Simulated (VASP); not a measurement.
Cs2AgSbCl6:

```
CELL_PARAMETERS angstrom
0.00000 5.33200 5.33200
5.33200 0.00000 5.33200
5.33200 5.33200 0.00000
ATOMIC_POSITIONS crystal
Cs 0.75000 0.75000 0.75000
Cs 0.25000 0.25000 0.25000
Sb 0.00000 0.00000 0.00000
Ag 0.50000 0.50000 0.50000
Cl 0.75373 0.75373 0.24627
Cl 0.24627 0.24627 0.75373
Cl 0.75373 0.24627 0.75373
Cl 0.24627 0.75373 0.75373
Cl 0.24627 0.75373 0.24627
Cl 0.75373 0.24627 0.24627
```

```yaml
Program: VASP 6.6.1
Task: relaxation of cell and atoms
Functional: PBEsol
Potentials_or_basis: VASP PAW PBE potentials, release 64 (Cs_sv, Sb, Ag, Cl)
Cutoff: 600 eV
k_mesh: 5 × 5 × 5
Occupations: fermi-dirac, width 0.05 eV
Spin: no spin polarisation
Hubbard_terms: Ag d U = 3 eV
```

At the start: pressure -0.4 GPa; volume 30.32 Å³/atom.

Problem. How do energy, volume and symmetry change on relaxing?

Solution. Over 5 steps the energy falls by 3.3 meV/atom and the volume is 29.51 Å³/atom (-2.7 %); space group Fm-3m (No. 225, to 0.05 Å).

The path:
```csv
step,energy change (eV),largest force (eV/Å),pressure (GPa),volume (Å³)
1,0.0000,0.2107,-0.44,303.18
2,-0.0188,0.1658,-0.19,299.53
3,-0.0299,0.0848,0.26,293.81
4,-0.0327,0.0191,-0.01,295.27
5,-0.0328,0.0048,0.03,295.05
```

Final structure:
```yaml
crystal:
  lattice:
    - [0.00000, 5.28393, 5.28393]
    - [5.28393, 0.00000, 5.28393]
    - [5.28393, 5.28393, 0.00000]
  atoms:
    - { symbol: Cs, position: [0.75000, 0.75000, 0.75000] }
    - { symbol: Cs, position: [0.25000, 0.25000, 0.25000] }
    - { symbol: Sb, position: [0.00000, 0.00000, 0.00000] }
    - { symbol: Ag, position: [0.50000, 0.50000, 0.50000] }
    - { symbol: Cl, position: [0.75055, 0.75055, 0.24945] }
    - { symbol: Cl, position: [0.24945, 0.24945, 0.75055] }
    - { symbol: Cl, position: [0.75055, 0.24945, 0.75055] }
    - { symbol: Cl, position: [0.24945, 0.75055, 0.75055] }
    - { symbol: Cl, position: [0.24945, 0.75055, 0.24945] }
    - { symbol: Cl, position: [0.75055, 0.24945, 0.24945] }
```

Caveat: the PAW data sets were made with another functional, which shifts forces and pressure a little.

Timing: the PBEsol+U cell relaxation behind this (10 atoms in its input) needed 21 min (wall time) on one MPI rank of AMD EPYC 7R43 (Zen 3). Command: `mpirun -np 1 vasp_std > vasp.out`. The host was shared with other jobs, which can slow a run.
